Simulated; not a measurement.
**H2SO4: gradients before and after relaxing the atoms**

Start: a COD entry.

```cif
data_H2SO4
_symmetry_space_group_name_H-M 'C2/c'
_symmetry_Int_Tables_number 15
_cell_length_a 8.1310
_cell_length_b 4.7673
_cell_length_c 8.6335
_cell_angle_alpha 90.000
_cell_angle_beta 111.081
_cell_angle_gamma 90.000
loop_
_atom_site_label
_atom_site_type_symbol
_atom_site_symmetry_multiplicity
_atom_site_Wyckoff_symbol
_atom_site_fract_x
_atom_site_fract_y
_atom_site_fract_z
H H 8 f 0.3600 0.8460 0.8740
S S 4 e 0.5000 0.5280 0.7500
O7 O 8 f 0.1680 0.9110 0.8260
O11 O 8 f 0.4770 0.7800 0.8750
```

One atom of each set is listed; the run and its k-mesh use a cell of 14 atoms with edges of 4.71, 4.71, 8.63 Å.

Computed with an electronic-structure code: DFT, PBE, plane waves and PAW, scalar-relativistic, 420 eV cutoff, Γ-centred 6×6×3 k-points, Fermi–Dirac smearing 0.02 eV.

The largest force at the start is 9.6 eV/Å. Relaxing the ions at fixed cell moves them by 0.220 Å at most (atom 5, S) and 0.134 Å rms.

```
site  moved (Å)                        first shell before                         first shell after  V_zz before (10²¹ V/m²)  η before
   H      0.131                             1 O at 1.00 Å                             1 O at 1.01 Å                     3.13      0.12
   S      0.220                        4 O at 1.40–1.67 Å                        4 O at 1.44–1.56 Å                    -7.87      0.16
  O7      0.061         1 S at 1.40 Å; also 1 H at 1.50 Å         1 S at 1.44 Å; also 1 H at 1.61 Å                    12.35      0.19
 O11      0.132  1 H at 1.00 Å, 1 S at 1.67 Å, angle 123°  1 H at 1.01 Å, 1 S at 1.56 Å, angle 111°                    18.17      0.58
```

**Question.** What are V_zz and η after the relaxation?

**Answer.** 

```
site  V_zz after  η after  change of V_zz
   H        2.74     0.15           -0.39
   S       -4.67     0.67           +3.20
  O7       13.46     0.06           +1.11
 O11       14.93     0.84           -3.24
```

The largest change of V_zz is on O11, from 18.17 to 14.93. In per cent, |V_zz| changes by -12 on H, -41 on S, -18 to +9 on O (all sites that start above 0.5). Where |V_zz| stays above 0.1, η moves most on S, from 0.16 to 0.67. Forces this large mark an entry whose positions are poorly determined or wrongly transcribed.

Before: The database positions are far from the calculated equilibrium, so these values describe the entry as written and may be far from the real compound's.
After: The database positions were far from equilibrium, so the relaxed structure may not be the compound's real one.

Time and hardware: of two timed runs behind this (inputs of 14 atoms), the shorter took 11 s of wall time and the longer 72 s, on one thread of Intel Xeon 6975P-C (Granite Rapids). Launch command: `dft run input.yaml --threads 1 --pin off --max-ram 2560MiB --backend cpu --events-out ev --progress --plain --runs-dir out`. The hosts were shared with other jobs. The program was a development build.
